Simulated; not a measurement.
# ZnF2 with a defect (S on an F site): a single-point run

The task is a single point on ZnF2 with a defect (S on an F site) that gives the gradients at the nuclei.

Computed with an electronic-structure code (DFT, PBE, plane-wave PAW, default files, scalar-relativistic, unless a step's input says otherwise).

## (1) The structure to begin with

The structure is triclinic, space group P1 (No. 1). Conventional cell: a = 6.954 Å, b = 6.954 Å, c = 7.342 Å, α = 115.42°, β = 115.42°, γ = 95.38°. Zn (site symmetry 1) has 6 F at 1.99 to 2.08 Å as nearest neighbours. Around Zn (site symmetry 1) lie 5 F at 1.99 to 2.08 Å and 1 S at 2.04 Å. Around Zn (site symmetry 1) lie 1 S at 1.99 Å and 5 F at 1.99 to 2.08 Å. Around Zn (site symmetry 1) lie 5 F at 1.99 to 2.08 Å and 1 S at 2.08 Å. Only part of the 24 independent sites is listed.

The input asks for a charge of -1 e on the cell.

Coordinates:

```
CELL_PARAMETERS angstrom
0.00000 5.65624 5.14289
4.68135 0.00000 5.14289
4.68135 5.65624 0.00000
ATOMIC_POSITIONS crystal
Zn 0.45631 0.29369 0.20631
Zn 0.95631 0.79369 0.70631
Zn 0.54369 0.70631 0.29369
Zn 0.04369 0.20631 0.79369
Zn 0.04369 0.20631 0.29369
Zn 0.54369 0.70631 0.79369
Zn 0.45631 0.29369 0.70631
Zn 0.95631 0.79369 0.20631
S 0.98029 0.10030 0.63118
F 0.48029 0.60030 0.13118
F 0.78823 0.13118 0.10030
F 0.28823 0.63118 0.60030
F 0.35030 0.23029 0.53823
F 0.85030 0.73029 0.03823
F 0.38118 0.03823 0.23029
F 0.88118 0.53823 0.73029
F 0.11882 0.46177 0.26971
F 0.61882 0.96177 0.76971
F 0.14970 0.26971 0.96177
F 0.64970 0.76971 0.46177
F 0.71177 0.36882 0.39970
F 0.21177 0.86882 0.89970
F 0.51971 0.39970 0.86882
F 0.01971 0.89970 0.36882
```

## (2) The calculation

input.yaml

```yaml
crystal:
  lattice:
    - [0.0, 5.65624053, 5.14288616]
    - [4.68134707, 0.0, 5.14288616]
    - [4.68134707, 5.65624053, 0.0]
  atoms:
    - { symbol: Zn, position: [0.456313995, 0.293686005, 0.206313995] }
    - { symbol: Zn, position: [0.956313995, 0.793686005, 0.706313995] }
    - { symbol: Zn, position: [0.543686005, 0.706313995, 0.293686005] }
    - { symbol: Zn, position: [0.043686005, 0.206313995, 0.793686005] }
    - { symbol: Zn, position: [0.043686005, 0.206313995, 0.293686005] }
    - { symbol: Zn, position: [0.543686005, 0.706313995, 0.793686005] }
    - { symbol: Zn, position: [0.456313995, 0.293686005, 0.706313995] }
    - { symbol: Zn, position: [0.956313995, 0.793686005, 0.206313995] }
    - { symbol: S, position: [0.980288155, 0.100298525, 0.631182225] }
    - { symbol: F, position: [0.480288155, 0.600298525, 0.131182225] }
    - { symbol: F, position: [0.788231095, 0.131182225, 0.100298525] }
    - { symbol: F, position: [0.288231095, 0.631182225, 0.600298525] }
    - { symbol: F, position: [0.350298525, 0.230288155, 0.538231095] }
    - { symbol: F, position: [0.850298525, 0.730288155, 0.038231095] }
    - { symbol: F, position: [0.381182225, 0.038231095, 0.230288155] }
    - { symbol: F, position: [0.881182225, 0.538231095, 0.730288155] }
    - { symbol: F, position: [0.118817775, 0.461768905, 0.269711845] }
    - { symbol: F, position: [0.618817775, 0.961768905, 0.769711845] }
    - { symbol: F, position: [0.149701475, 0.269711845, 0.961768905] }
    - { symbol: F, position: [0.649701475, 0.769711845, 0.461768905] }
    - { symbol: F, position: [0.711768905, 0.368817775, 0.399701475] }
    - { symbol: F, position: [0.211768905, 0.868817775, 0.899701475] }
    - { symbol: F, position: [0.519711845, 0.399701475, 0.868817775] }
    - { symbol: F, position: [0.019711845, 0.899701475, 0.368817775] }
total_charge: -1
kpoints:
  mp_grid: { grid: [3, 3, 3] }
scf:
  occupations: { method: gaussian, width: 5.0 }
  max_iter: 100
hamiltonian:
  xc: pbe
  pseudopotentials: { kind: paw }
output:
  forces: true
  stress: true
  populations: true
  efg:
    quadrupole_moments_barn: { Zn: 0.122, S: -0.0694 }
    contact_densities: true
```

Run with:

```sh
> dft run input.yaml --threads 1 --pin off --max-ram 3072MiB --backend cpu --events-out ev --progress --plain --runs-dir out
```

What happens when this is run?

This run ends as converged. It gives a pressure of 32 GPa and a largest force of 3.3 eV/Å, which is large; a structure far from rest gives such values too, whatever the setting.

In the input, scf.occupations.method is gaussian; scf.occupations.width is 5.0. Occupations are smeared over electronvolts, wider than many features of the bands.

The test: set scf.occupations.method to fermi_dirac and scf.occupations.width to 0.01.

Timing: of two timed runs behind this (inputs of 24 atoms), the shorter took 2 min of wall time and the longer 3.5 min, on one thread of Arm Neoverse V1. The hosts were shared, so the times are rough. The program was a development build.
